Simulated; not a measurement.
All numbers below come from DFT PBE, scalar-relativistic, plane waves, PAW. All cells share a 420 eV cutoff and Γ-centred k meshes spaced at most about 0.3 Å⁻¹ (about 0.25 or finer for metals, 2π included). No spin polarisation.

These are static total energies at zero pressure.

Two relaxed structures of LiPt2:

A.

```xyz
6
Lattice="0.0000 3.7194 3.7194 3.7194 0.0000 3.7194 3.7194 3.7194 0.0000" Properties=species:S:1:pos:R:3 pbc="T T T"
Li    3.7194    3.7194    3.7194
Li    5.5790    5.5790    5.5790
Pt    0.9298    0.9298    0.9298
Pt    0.9298    2.7895    2.7895
Pt    2.7895    2.7895    0.9298
Pt    2.7895    0.9298    2.7895
```

B.

```xyz
3
Lattice="2.6903 0.0000 0.0000 -1.3452 2.3299 0.0000 0.0000 0.0000 7.2827" Properties=species:S:1:pos:R:3 pbc="T T T"
Li    0.0000    0.0000    3.6414
Pt    1.3452    0.7766    1.5022
Pt    1.3452    0.7766    5.7806
```

Problem. Which is lower in energy, and by how much?

Solution. A is lower, by 107 meV/atom. A has the cubic Laves (C15) type, space group Fd-3m (No. 227), 17.2 Å³/atom and no gap on its mesh; B has space group P-6m2 (No. 187), 15.2 Å³/atom and no gap. Counting all near atoms (those within 1.25 times the shortest distance at each site; a plus sign parts nearer from farther groups), A has Li 16, Pt 6+6 and B has Li 12, Pt 9+1. The lower one is the more open, so pressure narrows the difference. In A, around Li lie 12 Pt at 3.08 Å and 4 Li at 3.22 Å; Pt is surrounded by 6 Pt at 2.63 Å and 6 Li at 3.08 Å. In B, Li has 6 Pt at 2.64 Å and 6 Li at 2.69 Å; Pt is surrounded by 3 Li at 2.64 Å, 6 Pt at 2.69 Å and 1 Pt at 3.00 Å. Origin: A, reached from a cell as deposited in COD; B, invented.

These runs have no spin–orbit coupling, which can matter for Pt. Cells relaxed within their symmetry can be saddle points.
